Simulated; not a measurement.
HfO2: energy along a strain

HfO2, P4_2/nmc, a = 3.604 Å, c = 5.264 Å. This isn't the usual stable structure of the compound. The program: PBE, PAW, 420 eV, Γ-centred 6×6×4 mesh on 6 atoms, Gaussian smearing 0.05 eV; no spin polarisation. Cell vectors (Å): 3.604 0.000 0.000; 0.000 3.604 0.000; 0.000 0.000 5.264. The cell is strained by x per cent times the pattern (0 0 1 0 0 0) in the order xx yy zz yz xz xy (engineering shears), with fractional coordinates held. y is the free energy over the start, V0 = 11.397 Å³/atom. Points with a strain past 8.5 % were computed too (5) and aren't used here.

| x (%) | y (meV/atom) |
| --- | --- |
| -7.50 | ? |
| -3.75 | 21.57 |
| 0.00 | 0.00 |
| 3.75 | 18.89 |
| 7.50 | 71.30 |

Problem. Fit y = c2 x² + c3 x³ to the other rows, get the stiffness along the pattern, and predict the missing energy.

Solution. Least squares on the rows shown. y = 1.4424 x² − 0.023375 x³. The clamped-ion stiffness p·C·p = 2 × 14.42 eV × 160.2 / 11.397 Å³ = 405 GPa, which is C33 in these axes. At x = -7.50 the fit asked for gives 91.00 meV/atom. The run gave 92.44 meV/atom, so the fit is 1.44 meV/atom too low, 1.6 % of the span of the series, against an rms of 0.10 meV/atom on the fitted rows. The row lies outside the fitted range. With a term in x⁴ added, a fit to the same known rows (none to spare) predicts 92.74 meV/atom, so most of the miss is curvature that the known rows already hold.

Spin–orbit coupling is left out, which can shift energies with elements as heavy as these.

Cost: 10 runs of about 0.77 core-minutes in all, on Arm Neoverse V2 (shared hosts).